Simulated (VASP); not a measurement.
Ni2H, 3 atoms in the cell. The typed cell holds 3 atoms: a = 2.534 Å, b = 2.527 Å, c = 4.145 Å, α = 89.76°, β = 89.56°, γ = 120.22°. The cell comes from a database or a generator and needn't be the stable form of this composition. The cell isn't the ideal one: cell strained at random at fixed volume.

```yaml
Program: VASP 6.6.1
Task: density of states
Functional: PBEsol
Potentials_or_basis: VASP PAW PBE potentials, release 64 (Ni_GW, H_GW)
Cutoff: 550 eV
k_mesh: 12 × 12 × 7
Occupations: fermi-dirac, width 0.05 eV
Spin: collinear spin, zero start
Starting_moments: "[0.0, 0.0, 0.0] μB"
Hubbard_terms: Ni d U = 4.5 eV, J = 0.5 eV
LDAUTYPE: 1
Hund's_J: 0.5
k_mesh_for_the_DOS: 18 × 18 × 11
Occupations_for_the_DOS: tetrahedron
Further_INCAR_settings: ALGO = Fast; EDIFF = 1e-07
```

Potentials or basis: VASP PAW PBE potentials, release 64 (Ni_GW, H_GW).

Run with:

```console
$ cat potpaw_PBE.64/Ni_GW/POTCAR potpaw_PBE.64/H_GW/POTCAR > POTCAR
$ cp INCAR.step1 INCAR
$ cp KPOINTS.step1 KPOINTS
$ mpirun -np 1 vasp_std > vasp.out
$ cp INCAR.step2 INCAR
$ cp KPOINTS.step2 KPOINTS
$ mpirun -np 1 vasp_std > vasp.out
```

Hardware: 1 thread of Intel(R) Xeon(R) Platinum 8488C (Sapphire Rapids), on a shared host.

Problem. How long does it take, and how much memory?

Solution. It took 14 min on 1 thread of Intel(R) Xeon(R) Platinum 8488C (Sapphire Rapids), on a shared host, peak memory 1.2 GiB. Counts: scf iterations 10, k points 1784.
